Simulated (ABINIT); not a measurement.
The system is InGaP2.

```
In Ga P
1.0
     2.02737    1.17050    6.63434
    -2.02737    1.17050    6.63434
     0.00000   -2.34101    6.63434
In Ga P
1 1 2
Direct
  0.49975 0.49975 0.49975
  0.99978 0.99978 0.99978
  0.37004 0.37004 0.37004
  0.88043 0.88043 0.88043
```

The cell comes from a database or a generator and needn't be the stable form of this composition.

Base run:

* Program: ABINIT 10.8.3 (patched build)
* Functional: LDA
* Potentials or basis: JTH PAW LDA v2.0
* Cutoff: 599 eV
* k mesh: 8 × 8 × 8
* Occupations: fermi-dirac, width 0.05 eV
* Spin: no spin polarisation

Its results: band gap on the k mesh 0.35 eV, direct; pressure -4.4 GPa; largest force 0.071 eV/Å.

The run is repeated on the same cell with these changes: functional from LDA to PBEsol; potentials or basis from JTH PAW LDA v2.0 to JTH PAW PBE v2.0. What comes out?

Band gap on the k mesh 0.47 eV, direct; pressure -2.6 GPa; largest force 0.060 eV/Å.

Caveats: spin-orbit coupling is left out, which moves the levels of the heavy elements; the PAW data sets were made with another functional, which shifts forces and pressure a little (some runs).

Wall times with 4 atoms in the input: LDA band structure, 11 min; PBEsol band structure, 11 min. They ran on one thread of Intel Xeon Platinum 8259CL (Skylake/Cascade Lake). Launch command: `abinit run.abi > log 2>&1`. Each time covers all that its run computed. The hosts were shared with other jobs, which can slow a run.
